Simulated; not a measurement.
## Ba3V2O8: reading a single point

```xyz
13
Lattice="2.1241 -2.2667 -4.8716 0.0000 3.1064 -4.8716 5.7339 2.2667 4.8716" Properties=species:S:1:pos:R:3 pbc="T T T"
Ba    0.0000    0.0000    0.0000
Ba    3.9666    1.5681    0.9999
Ba    3.8914    1.5384   -5.8715
V     2.1429    0.8471   -2.8861
V     5.7151    2.2593   -1.9856
O     6.3350    2.5044    1.5969
O     1.5230    0.6021   -6.4686
O     2.3217    0.9178   -1.1858
O     3.3479   -0.1772   -3.5392
O     2.3217    2.4186   -3.5392
O     5.5362    2.1886   -3.6859
O     5.5362    0.6879   -1.3324
O     4.5101    3.2837   -1.3324
```

Method: PBE, no spin polarisation; PAW, plane waves to 420 eV, 5×5×5 Γ-centred mesh, fermi-dirac occupations (width 0.1 eV), atoms fixed.

(1) Give the Bader charges.

(2) Which orbitals make up the band edges?

(3) What does the stress say?

(4) What do density and ELF say about some of the short contacts?

(5) Is it stable against the elements?

(6) Where is the largest force?

(7) What is the band gap?

Origin: a database entry at a rescaled volume. Caveats: no spin polarisation, so a magnetic state may lie lower.

## Answers

(1) Bader charges in e: Ba +1.60, V +2.12, O -1.13. In the mean V gives up most and O takes most.

(2) Within 0.7 eV of the edges, the states project mainly on O p (97 %) below the gap and on V d (65 %) and O p (27 %) above it.

(3) The pressure is 3.2 GPa (compression positive), so with the atoms held at these fractions the cell would first expand. The principal stresses 2.5, 3.6, 3.6 GPa differ, so its shape would change too.

(4) V–O at 1.70 Å: least valence density 1.40 e/Å³ and ELF 0.36 there. Ba–O at 2.62 Å: least valence density 0.25 e/Å³ and ELF 0.12 there, a closed-shell (ionic or weak) contact. These are pseudo-fields; inside the PAW spheres they differ from the all-electron ones.

(5) -2.89 eV an atom against the elements' usual phases (free molecules for gases, crystals otherwise, with no correction for O₂ or N₂), so it is bound against them; other compounds may still compete. Relaxing would lower it.

(6) The largest is on O12 (and as large on other atoms): 0.50 eV/Å, components (-0.04, -0.46, 0.20). It makes 179° with the line to a nearest neighbour, V5 at 1.71 Å, pointing away from it.

(7) The gap is 3.80 eV, indirect (the least direct gap found is 3.97 eV). A semilocal functional usually gives too small a gap.

Cost: the run behind this (13 atoms in its input) needed 2.8 min on one thread (processor not recorded). The program was a development build.
